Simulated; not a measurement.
# CdO (Monteponite): how the settings move a relaxation

Question: which choices in the input matter for CdO (Monteponite)?

Method: reference: DFT, LDA, PAW with the program's default frozen-core files, scalar-relativistic; relaxation of cell and atoms.

### Step 1. Starting point

Symmetry: Fm-3m, No. 225, cubic system. The conventional cell has a = 4.699 Å, b = 4.699 Å, c = 4.699 Å, α = 90.00°, β = 90.00°, γ = 90.00°. Cd (site symmetry m-3m) is surrounded by 6 O at 2.35 Å. O (site symmetry m-3m) is surrounded by 6 Cd at 2.35 Å.

Coordinates:

```cif
data_structure
_symmetry_space_group_name_H-M 'Fm-3m'
_symmetry_Int_Tables_number 225
_cell_length_a 4.6990
_cell_length_b 4.6990
_cell_length_c 4.6990
_cell_angle_alpha 90.000
_cell_angle_beta 90.000
_cell_angle_gamma 90.000
_cell_volume 103.76
loop_
_atom_site_label
_atom_site_type_symbol
_atom_site_symmetry_multiplicity
_atom_site_Wyckoff_symbol
_atom_site_fract_x
_atom_site_fract_y
_atom_site_fract_z
_atom_site_occupancy
Cd1 Cd 4 a 0.00000 0.00000 0.00000 1
O1 O 4 b 0.50000 0.00000 0.00000 1
```

### Step 2. Reference

The input, input.yaml:

```yaml
crystal:
  lattice:
    - [0.0, 2.3495, 2.3495]
    - [2.3495, 0.0, 2.3495]
    - [2.3495, 2.3495, 0.0]
  atoms:
    - { symbol: Cd, position: [0.0, 0.0, 0.0] }
    - { symbol: O, position: [0.5, 0.5, 0.5] }
kpoints:
  mp_grid: { grid: [12, 12, 12] }
scf:
  occupations: { method: fermi_dirac, width: 0.1 }
hamiltonian:
  xc: lda
  pseudopotentials: { kind: paw }
relax:
  f_tol: 0.002
  max_steps: 80
  cell: {}
output:
  forces: true
  stress: true
```

The run is started by

```bash
$ dft run input.yaml --threads 1 --pin off --max-ram 3072MiB --backend cpu --events-out ev --progress --plain --runs-dir out
```

### Step 3. Changed: eigensolver.kind davidson, basis.precision f64

input.yaml, as its differences from that of step 2:

```diff
@@ -12,2 +12,3 @@
   occupations: { method: fermi_dirac, width: 0.1 }
+  eigensolver: { kind: davidson }
 hamiltonian:
@@ -22 +23,3 @@
   stress: true
+basis:
+  precision: f64
```

Before running it: what results should come out? Wanted: for each run, ending; energy change; pressure; gap; force.

**Answer**, as computed:

| run | ending | energy change | pressure (GPa) | gap (eV) | force (eV/Å) | cycles | time |
| --- | --- | --- | --- | --- | --- | --- | --- |
| reference | converged | 0 | 0.0 | 0.00 | 0.00 | 43 | 11 s |
| 1: eigensolver.kind davidson, basis.precision f64 | converged | 0.0 meV/atom | 0.0 | 0.00 | 0.00 | 45 | 10 s |

What this shows: Same state: the changed solver and arithmetic precision leaves the energy within 0.5 meV/atom. Cost: 45 SCF cycles against 43. Semilocal functionals close small gaps, so the missing gap need not be the real solid's.

**Sources of the measured values.**

**Q: What are the lattice constant and the bond length?**
A: An X-ray value quoted from earlier work gives $a = 4.695$ Å for the bulk [8]. Films grown by molecular-beam epitaxy (MBE) give $4.6845$ Å on m-plane sapphire, from the 220 reflection, and $4.6915$ Å on c-plane sapphire, from the 111 reflection [3]. Residual strain may explain why these are smaller. In powder at room temperature, Cd K-edge EXAFS finds Cd–O at $2.347 \pm 0.007$ Å and Cd–Cd at $3.329 \pm 0.006$ Å [1]. The first distance matches half the bulk cubic edge.

**Q: How large is the band gap?**
A: Photoemission on an epitaxial (100) film places the valence-band maximum, which lies away from $\Gamma$, $0.90 \pm 0.05$ eV below the minimum of the surface electron gas; the source takes this as the indirect gap [2]. The upper level is thus a surface subband, not the bulk band edge. Tauc plots of room-temperature transmission through MBE films on sapphire were read as indirect gaps of $2$ eV (c-plane) and $2.07$ eV (m-plane) [3]. These are unusually high against the accepted value of roughly $1$ eV, perhaps because weak indirect absorption is hard to isolate in a thin film. The photoemission value is the better guide, since it does not rest on extrapolating that absorption. The direct optical gap from the same transmission study is $2.42$ eV [3]; filling of the conduction band may have widened it.

**Q: What is known of the conduction-band mass?**
A: Angle-resolved photoemission on an MBE film on MgO(001) gives a band-edge mass of about $0.14\,m_0$ for the first subband of the surface accumulation layer [7]. The non-parabolic $k\cdot p$ fit uses a direct gap derived with a model potential, and the source notes that optical measurements give a slightly smaller mass for bulk electrons [7].

**Q: Where do the core levels lie?**
A: For the same type of film, the bulk components lie at $404.26 \pm 0.01$ eV (Cd $3d_{5/2}$) and $528.95 \pm 0.01$ eV (O $1s$) against the Fermi level [7]. The CdO components of an unetched sol-gel film lie at $404.3$ and $528.9$ eV, with C $1s$ set at $284.6$ eV [5]. A sputtered film gives about $404.56$ eV for Cd $3d_{5/2}$ [6]. Energy referencing may account for part of this spread. The Cd $3d$ splitting, free of that choice, is $6.75$ eV [5] or $6.80$ eV [6].

**Q: How does pressure shift the gap of a CdO/MgO superlattice?**
A: For a short-period superlattice on r-plane sapphire, a linear fit to room-temperature absorption gives a direct gap of $2.761 \pm 0.002$ eV at zero pressure, rising by $26 \pm 2$ meV/GPa [4]. These values describe the superlattice and should not be used for bulk CdO.

Sources

[1] "Local structural studies of the cubic Cd1–xCaxO system through Cd K-edge extended X-ray absorption spectroscopic studies" (2012, doi:10.1107/S0909049512018419)
[2] "On the Origin of the Two-Dimensional Electron Gas at the CdO (100) Surface" (2018, arXiv:1809.08057)
[3] "MBE grown preferentially oriented CdMgO alloy on m- and c-plane sapphire substrates" (2023, arXiv:2302.07030)
[4] "Pressure-dependent bandgap study of MBE grown {CdO/MgO} short period SLs using diamond anvil cell" (2024, arXiv:2402.08354)
[5] "High temperature mediated rocksalt to wurtzite phase transformation in cadmium oxide nano-sheets and their theoretical evidence" (2019, arXiv:1904.10735)
[6] "Fabrication of Nanosized Island-Like CdO Crystallites-Decorated TiO2 Rod Nanocomposites via a Combinational Methodology and Their Low-Concentration NO2 Gas-Sensing Behavior" (2017, doi:10.3390/ma10070778)
[7] "Three-dimensional band structure and surface electron accumulation of rs-CdxZn1−xO studied by angle-resolved photoemission spectroscopy" (2019, doi:10.1038/s41598-019-44423-9)
[8] "The Band-Gap Studies of Short-Period CdO/MgO Superlattices" (2021, doi:10.1186/s11671-021-03517-y)

Of two timed runs behind this (inputs of 2 atoms), the shorter needed 10 s of wall time and the longer 11 s, on one thread of Intel Xeon Platinum 8488C (Sapphire Rapids). Among them: LDA relaxation, 11 s. The hosts were shared, so the times are rough. The program was a development build.
